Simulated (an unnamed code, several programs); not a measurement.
An 8-atom cell of LaF3 started from a crystallographic database, relaxed with r2SCAN in the unnamed code (plane waves, PAW): it is hexagonal, P6_3/mmc (No. 194); conventional cell a = 4.159 Å, c = 7.341 Å, 13.74 Å³ an atom. La has 11 F at 2.40–2.71 Å; F has 3 La at 2.40 Å; F has 4 La at 2.42–2.71 Å. The cell was then scaled with its shape and fractional coordinates held, which makes it stiffer than a relaxed compression. The values are computed, spin-unpolarised, and not measurements.

```tsv
V (Å³/atom)	E (meV/atom)
12.919	21.52
13.744	0.00
14.156	4.46
14.568	16.99
```

**Question.** Pass a cubic E = c₀ + c₁u + c₂u² + c₃u³, with u = V − 13.847 Å³, through these points.

**Answer.** c₀ = 0.27, c₁ = +5.499, c₂ = 27.182, c₃ = -3.6794 (meV and Å³).

**Question.** Where is the minimum, and what bulk modulus follows?

**Answer.** dE/du = 0 at u = -0.099, so V₀ = 13.75 Å³. B = V₀ d²E/dV² = 13.75 × (2c₂ + 6c₃u) = 13.75 × 56.553 = 777 meV/Å³, and 1 meV/Å³ is 0.16022 GPa: 125 GPa. A third-order Birch-Murnaghan fit to all five points gives 13.75 Å³ and 123 GPa.

**Question.** Predict the energy and the pressure at the withheld volume, 13.331 Å³.

**Answer.** With u = -0.516: E ≈ 5.18 meV and P = −dE/dV ≈ +4.08 GPa. The run gives 5.11 meV and, from its stress, +4.06 GPa.

Time and hardware: 5 of the runs behind this (r2SCAN single point; inputs of 8 atoms) took 7.9 to 9.4 s of wall time each (median 8.3 s), on 2 threads of Arm Neoverse V2. Launch command: `dft run input.yaml --threads 2 --pin off --max-ram 3686MiB --backend cpu --events-out ev --progress --plain --runs-dir out`. The hosts were shared, so the times are rough. The unnamed code was a development build.
